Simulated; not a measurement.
Runs of the program on VO2. Symmetry: C2/m, No. 12, monoclinic system. Conventional cell: a = 12.030 Å, b = 3.693 Å, c = 6.420 Å, α = 90.00°, β = 106.10°, γ = 90.00°. V (site symmetry m) has 5 O at 1.83 to 1.92 Å as nearest neighbours. V (site symmetry m) has 1 O at 1.66 Å as nearest neighbours. O (site symmetry m) has 4 V at 1.97 to 2.18 Å as nearest neighbours. O (site symmetry m) has 3 V at 1.83 to 1.96 Å as nearest neighbours. O (site symmetry m) is surrounded by 1 V at 1.66 Å. O (site symmetry m) is surrounded by 3 V at 1.92 to 1.97 Å.

| task | level | cell | smearing | gap on the mesh (eV) | pressure (GPa) | moment (μB) | relaxed volume (Å³/atom) | largest force (eV/Å) |
| --- | --- | --- | --- | --- | --- | --- | --- | --- |
| single point | PBE | as given | gaussian 0.014 eV | none | 4.0 | 4.00 | - | 3.10 |
| relaxation of cell and atoms | revPBE+D3(BJ) | relaxed | fermi-dirac 0.05 eV | - | 0.0 | 4.00 | 11.26 | - |
| relaxation of cell and atoms | PBE+D4 | relaxed | fermi-dirac 0.05 eV | - | 0.0 | 4.00 | 11.24 | - |
| relaxation of cell and atoms | revPBE+D4 | relaxed | fermi-dirac 0.05 eV | - | 0.0 | 4.00 | (a) | - |
| single point | PBE | as given | gaussian 0.015 eV | none | 4.0 | 4.00 | - | 3.10 |

Alike in all rows: potentials or basis built-in PAW; spin collinear, ferromagnetic start; k mesh 8 × 8 × 5; cutoff (eV) 420.

Problem. Fill in the values left out.

Solution. (a) 11.21.

Caveats: the plane-wave basis is chosen anew once the cell has moved, so the energies of steps on either side of that aren't comparable (some runs); semilocal functionals often make such compounds metallic where correlation or magnetic order opens a gap, which also shifts bond lengths (some runs); forces of over 1 eV/Å show positions far from the minimum, so gaps and moduli don't describe the material at rest (some runs); the PAW data sets come from PBE, with cores solved anew for the run's functional, which leaves a small shift of forces and pressure (some runs).

A gap of «none» marks a metal or a gap under the smearing width.

Wall time of the runs with 12 atoms in the input: PBE single point (2 runs), 94 s to 1.8 min each; revPBE+D4 cell relaxation, 14 min; revPBE+D3(BJ) cell relaxation, 15 min; PBE+D4 cell relaxation, 16 min. They ran on 4 threads of Intel Xeon at 2.5 GHz (Skylake/Cascade Lake). Launch command: `dft run input.yaml --threads 4 --pin off --max-ram 11264MiB --backend cpu --events-out ev --progress --plain --runs-dir out`. This isn't a like-for-like benchmark. The hosts were shared with other jobs. The program was a development build.
